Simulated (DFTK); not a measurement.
# SnS2 (Berndtite-2T) (P-3m1) in DFTK: equation of state

Aim: energy against volume of SnS2 (Berndtite-2T) in PBEsol, for its equilibrium volume and stiffness.

All numbers are computed with DFTK 0.8.2; they aren't measurements. Logs are shortened: lines on timing, memory, paths and dates and some standing lists are left out, and cuts for length are marked.

## (1) Starting point

The structure is trigonal, space group P-3m1 (No. 164). The conventional cell has a = 3.639 Å, b = 3.639 Å, c = 5.868 Å, α = 90.00°, β = 90.00°, γ = 120.00°. Sn (site symmetry -3m) is surrounded by 6 S at 2.56 Å. Around S (site symmetry 3m) lie 3 Sn at 2.56 Å.

## (2) Equation of state, PBEsol

Contents of run.jl:

```julia
using DFTK
using PseudoPotentialData
using Unitful, UnitfulAtomic
using LinearAlgebra, Printf
include("save.jl")
disable_threading()

# lattice vectors are the columns
lattice = austrip(1u"Å") * [         3.639        -1.8195            0.0;
                      0.0   3.1514664444            0.0;
                      0.0            0.0          5.868]
symbols   = [:Sn, :S, :S]
positions = [[0.0, 0.0, 0.0],
             [0.6666666667, 0.3333333333, 0.75],
             [0.3333333333, 0.6666666667, 0.25]]
pseudopotentials = PseudoFamily("dojo.nc.sr.pbesol.v0_4_1.standard.upf")
elements = Dict(s => ElementPsp(s, pseudopotentials) for s in unique(symbols))
atoms    = [elements[s] for s in symbols]

build_model(lattice, positions; symmetries=true) =
    model_DFT(lattice, atoms, positions;
              functionals=PBEsol(),
              temperature=austrip(0.05u"eV"),
              smearing=Smearing.FermiDirac(),
              symmetries)
Ecut  = 36.0  # hartree
kgrid = [8, 8, 5]
tol   = 1e-6
to_GPa = ustrip(uconvert(u"GPa", 1u"hartree/bohr^3"))

results["points"] = []
for scale in [0.94, 0.96, 0.98, 1.0, 1.02, 1.04, 1.06]
    println("\n=== scale = ", scale)
    model = build_model(cbrt(scale) * lattice, positions)
    basis = PlaneWaveBasis(model; Ecut, kgrid)
    t0 = time()
    scfres = self_consistent_field(basis;
                                   tol,
                                   nbandsalg=AdaptiveBands(model; n_bands_converge=18))
    seconds = time() - t0
    @printf "SCF: %d iterations, %.1f s\n" scfres.n_iter seconds
    forces = compute_forces_cart(scfres)
    stress = compute_stresses_cart(scfres)
    @printf "V = %.5f Å^3  F = %.8f Ha  max force = %.5f eV/Å  p = %.4f GPa\n" ustrip(auconvert(u"Å^3", model.unit_cell_volume)) scfres.energies.total ustrip(auconvert(u"eV/Å", maximum(norm, forces))) (-tr(stress) / 3 * to_GPa)
    push!(results["points"], save_scf!(scfres; forces, stress, d=Dict{String,Any}("seconds" => seconds, "n_matvec" => get(scfres, :n_matvec, 0))))
end

# third-order Birch-Murnaghan fit in x = V^(-2/3)
V = [0.94, 0.96, 0.98, 1.0, 1.02, 1.04, 1.06] * abs(det(lattice))
E = [p["total"] for p in results["points"]]
x = V .^ (-2 / 3)
c = [x .^ 0 x x .^ 2 x .^ 3] \ E
Δ = c[3]^2 - 3c[2] * c[4]
if Δ > 0
    x0 = (-c[3] + sqrt(Δ)) / 3c[4]
    B0 = 4 / 9 * x0^(7 / 2) * (2c[3] + 6c[4] * x0)
    @printf "V0 = %.4f Å^3  B0 = %.2f GPa\n" ustrip(auconvert(u"Å^3", x0^(-3 / 2))) B0 * to_GPa
end
```

Potentials or basis: dojo.nc.sr.pbesol.v0_4_1.standard.upf (PBEsol).

Started as:

```sh
julia --threads=1 run.jl  # save.jl only writes the numbers to a file and isn't shown; printed stress counts tension as positive; times include loading and compiling
```

The program printed:

```text
=== scale = 0.94
n     Energy            log10(ΔE)   log10(Δρ)   Diag   Δtime
---   ---------------   ---------   ---------   ----   ------
  1   -100.6726758190                   -0.89    5.1    16.8s
  2   -100.7034462095       -1.51       -1.48    1.7    7.74s
  3   -100.7048014379       -2.87       -2.01    3.0    10.6s
  4   -100.7048988950       -4.01       -2.75    1.9    7.38s
  5   -100.7049031901       -5.37       -3.16    2.6    9.93s
  6   -100.7049033292       -6.86       -3.60    1.9    8.36s
  7   -100.7049033821       -7.28       -4.54    2.1    8.67s
  8   -100.7049033844       -8.63       -5.04    3.7    9.64s
  9   -100.7049033844      -10.23       -5.67    2.0    8.94s
 10   -100.7049033845      -11.39       -5.99    2.7    9.13s
[... 51 further cycles ...]
  1   -100.6707290034                   -0.90    5.2    17.4s
  2   -100.7066709871       -1.44       -1.47    1.7    7.69s
  3   -100.7080552823       -2.86       -2.03    3.0    10.0s
  4   -100.7081606824       -3.98       -2.72    1.9    8.62s
  5   -100.7081665563       -5.23       -3.26    2.6    9.81s
  6   -100.7081666263       -7.16       -3.68    2.1    8.79s
  7   -100.7081666714       -7.35       -4.51    2.4    7.63s
  8   -100.7081666741       -8.58       -4.95    3.1    10.8s
  9   -100.7081666742      -10.05       -5.64    2.1    8.62s
 10   -100.7081666742      -11.44       -6.16    2.8    9.17s
SCF: 10 iterations, 99.7 s
V = 71.33304 Å^3  F = -100.70816667 Ha  max force = 0.39295 eV/Å  p = -2.9674 GPa
V0 = 68.4874 Å^3  B0 = 80.08 GPa
```

Wall time 30 min (1 thread of AMD EPYC 7R43 (Zen 3), shared host); peak memory 2.4 GiB.

Results:

* Equilibrium volume: 22.83 Å³/atom
* Bulk modulus at fixed shape and positions: 80 GPa
* Pressure derivative of the bulk modulus: 4.7

Energy against volume, from the lowest point:
| volume (Å³/atom) | energy (meV/atom) |
| --- | --- |
| 21.086 | 38.68 |
| 21.535 | 20.48 |
| 21.983 | 8.39 |
| 22.432 | 1.76 |
| 22.880 | 0.00 |
| 23.329 | 2.60 |
| 23.778 | 9.08 |

Caveat: the cell was scaled at fixed shape and fractional positions, which overstates the stiffness of a crystal with free parameters, most of all of layers and chains; this functional lacks dispersion, which binds the layers, so the pressure and a relaxed spacing across them are unreliable.

## (3) Single point, PBEsol, 21.09 Å³/atom (volume scaled by 0.94)

run.jl is that of step 2.

Potentials or basis: dojo.nc.sr.pbesol.v0_4_1.standard.upf (PBEsol).

Started as:

```sh
julia --threads=1 run.jl  # one pass of the loop, scale = 0.94; save.jl only writes the numbers to a file and isn't shown; printed stress counts tension as positive; times include loading and compiling
```

Run time: 1.8 min. Hardware: 1 thread of AMD EPYC 7R43 (Zen 3), shared host.

It converged, with:

```
Free energy            : -2740.3200 eV
Pressure               : 7.7 GPa
Largest force          : 0.824 eV/Å
Band gap on the k mesh : 1.48 eV, indirect (least direct gap 2.00 eV)
```

Caveat: spin-orbit coupling is left out, which moves the levels of the heavy elements; an odd mesh through Γ misses points on the zone boundary, where band edges often lie; this functional lacks dispersion, which binds the layers, so the pressure and a relaxed spacing across them are unreliable.

## (4) Single point, PBEsol, 21.53 Å³/atom (volume scaled by 0.96)

run.jl is that of step 3.

Started as:

```sh
julia --threads=1 run.jl  # one pass of the loop, scale = 0.96; save.jl only writes the numbers to a file and isn't shown; printed stress counts tension as positive; times include loading and compiling
```

Wall time 99 s (1 thread of AMD EPYC 7R43 (Zen 3), shared host).

Results (log left out):

* Free energy: -2740.3746 eV
* Pressure: 5.4 GPa
* Largest force: 0.576 eV/Å
* Band gap on the k mesh: 1.44 eV, indirect (least direct gap 1.96 eV)

Caveat: spin-orbit coupling is left out, which moves the levels of the heavy elements; an odd mesh through Γ misses points on the zone boundary, where band edges often lie; this functional lacks dispersion, which binds the layers, so the pressure and a relaxed spacing across them are unreliable.

## (5) Single point, PBEsol, 21.98 Å³/atom (volume scaled by 0.98)

run.jl is that of step 4.

Started as:

```sh
julia --threads=1 run.jl  # one pass of the loop, scale = 0.98; save.jl only writes the numbers to a file and isn't shown; printed stress counts tension as positive; times include loading and compiling
```

Wall time 1.7 min (1 thread of AMD EPYC 7R43 (Zen 3), shared host).

Results (log left out):

```yaml
Free_energy: -2740.4109 eV
Pressure: 3.3 GPa
Largest_force: 0.349 eV/Å
Band_gap_on_the_k_mesh: 1.39 eV, indirect (least direct gap 1.91 eV)
```

Caveat: spin-orbit coupling is left out, which moves the levels of the heavy elements; an odd mesh through Γ misses points on the zone boundary, where band edges often lie; this functional lacks dispersion, which binds the layers, so the pressure and a relaxed spacing across them are unreliable.

## (6) Single point, PBEsol, 22.43 Å³/atom

run.jl is that of step 5.

Potentials or basis: dojo.nc.sr.pbesol.v0_4_1.standard.upf (PBEsol).

Started as:

```sh
julia --threads=1 run.jl  # one pass of the loop, scale = 1.0; save.jl only writes the numbers to a file and isn't shown; printed stress counts tension as positive; times include loading and compiling
```

Run time: 95 s. Hardware: 1 thread of AMD EPYC 7R43 (Zen 3), shared host.

It converged, with:

* Free energy: -2740.4308 eV
* Pressure: 1.5 GPa
* Largest force: 0.140 eV/Å
* Band gap on the k mesh: 1.35 eV, indirect (least direct gap 1.85 eV)

Caveat: spin-orbit coupling is left out, which moves the levels of the heavy elements; an odd mesh through Γ misses points on the zone boundary, where band edges often lie; this functional lacks dispersion, which binds the layers, so the pressure and a relaxed spacing across them are unreliable.

## (7) Single point, PBEsol, 22.88 Å³/atom (volume scaled by 1.02)

run.jl is that of step 6.

Started as:

```sh
julia --threads=1 run.jl  # one pass of the loop, scale = 1.02; save.jl only writes the numbers to a file and isn't shown; printed stress counts tension as positive; times include loading and compiling
```

Wall time 80 s (1 thread of AMD EPYC 7R43 (Zen 3), shared host).

It converged, with:

```
Free energy            : -2740.4361 eV
Pressure               : -0.2 GPa
Largest force          : 0.053 eV/Å
Band gap on the k mesh : 1.31 eV, indirect (least direct gap 1.73 eV)
```

Caveat: spin-orbit coupling is left out, which moves the levels of the heavy elements; an odd mesh through Γ misses points on the zone boundary, where band edges often lie; this functional lacks dispersion, which binds the layers, so the pressure and a relaxed spacing across them are unreliable.

## (8) Single point, PBEsol, 23.33 Å³/atom (volume scaled by 1.04)

run.jl is that of step 7.

Started as:

```sh
julia --threads=1 run.jl  # one pass of the loop, scale = 1.04; save.jl only writes the numbers to a file and isn't shown; printed stress counts tension as positive; times include loading and compiling
```

Run time: 89 s. Hardware: 1 thread of AMD EPYC 7R43 (Zen 3), shared host.

The run converged. Its results:

* Free energy: -2740.4283 eV
* Pressure: -1.7 GPa
* Largest force: 0.230 eV/Å
* Band gap on the k mesh: 1.27 eV, indirect (least direct gap 1.62 eV)

Caveat: spin-orbit coupling is left out, which moves the levels of the heavy elements; an odd mesh through Γ misses points on the zone boundary, where band edges often lie; this functional lacks dispersion, which binds the layers, so the pressure and a relaxed spacing across them are unreliable.

## (9) Single point, PBEsol, 23.78 Å³/atom (volume scaled by 1.06)

run.jl is that of step 8.

Potentials or basis: dojo.nc.sr.pbesol.v0_4_1.standard.upf (PBEsol).

Started as:

```sh
julia --threads=1 run.jl  # one pass of the loop, scale = 1.06; save.jl only writes the numbers to a file and isn't shown; printed stress counts tension as positive; times include loading and compiling
```

It took 100 s on 1 thread of AMD EPYC 7R43 (Zen 3), shared host.

What came out:

```yaml
Free_energy: -2740.4088 eV
Pressure: -3.0 GPa
Largest_force: 0.393 eV/Å
Band_gap_on_the_k_mesh: 1.23 eV, indirect (least direct gap 1.52 eV)
```

Caveat: spin-orbit coupling is left out, which moves the levels of the heavy elements; an odd mesh through Γ misses points on the zone boundary, where band edges often lie; this functional lacks dispersion, which binds the layers, so the pressure and a relaxed spacing across them are unreliable.
